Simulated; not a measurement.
**CrB2 under changes of volume**

One of the cells (7.817 Å³/atom); the others are scaled copies at fixed shape and fractional positions:

```
Cr B
1.0
     2.97000    0.00000    0.00000
    -1.48500    2.57210    0.00000
     0.00000    0.00000    3.07000
Cr B
1 2
Direct
  0.00000 0.00000 0.00000
  0.66667 0.33333 0.50000
  0.33333 0.66667 0.50000
```

```yaml
Program: an electronic-structure code
Functional: r2SCAN
Potentials_or_basis: all-electron LAPW, scalar-relativistic
Cutoff: 294 eV (chosen from the basis error)
Basis_error_allowed: 0.002 eV/atom
k_mesh: 10 × 10 × 9
Occupations: fermi-dirac, width 0.05 eV
Spin: collinear spin, ferromagnetic start
Starting_moments: "[3.0, 0.0, 0.0] μB"
```

```csv
volume (Å³/atom),energy over the lowest point (meV/atom),pressure (GPa),moment (μB per cell)
7.348,28.02,18.5,1.88
7.505,13.18,12.0,1.92
7.661,4.07,6.5,1.98
7.817,0.00,1.4,2.03
7.974,0.81,-3.4,2.07
8.130,6.10,-7.8,2.10
8.286,?,?,?
```

What does the run at 8.286 Å³/atom give?

Energy over the lowest point 15.63 meV/atom; pressure -11.8 GPa; moment 2.13 μB per cell.

Worked out: A Birch-Murnaghan fit of order 3 (a polynomial in V^(-2/3)) to the other rows has its minimum at 7.87 Å³/atom with B0 = V·E''(V) = 243 GPa (rough, since the energies scatter) at fixed shape and positions, which overstates the stiffness. It gives 15.54 meV/atom at 8.286 Å³/atom, against the run's 15.63, and -dE/dV = -11.7 GPa, against -11.8. A parabola through the other rows of the moment, of slope 0.189 μB per Å³/atom there, extrapolates to 2.13 μB, against the run's 2.13.

Energies are extrapolated to zero smearing.

Caveats: a cell with one magnetic atom can't hold antiferromagnetic order, which such compounds often take.

Time and hardware: 7 timed runs behind this (r2SCAN single point; inputs of 3 atoms) took 6.5 to 6.7 s of wall time each (median 6.6 s), on 4 threads of Intel Xeon 6975P-C (Granite Rapids). Launch command: `dft run input.yaml --threads 4 --pin off --max-ram 12288MiB --backend cpu --events-out ev --progress --plain --runs-dir out`. The hosts were shared, so the times are rough. The program was a development build.
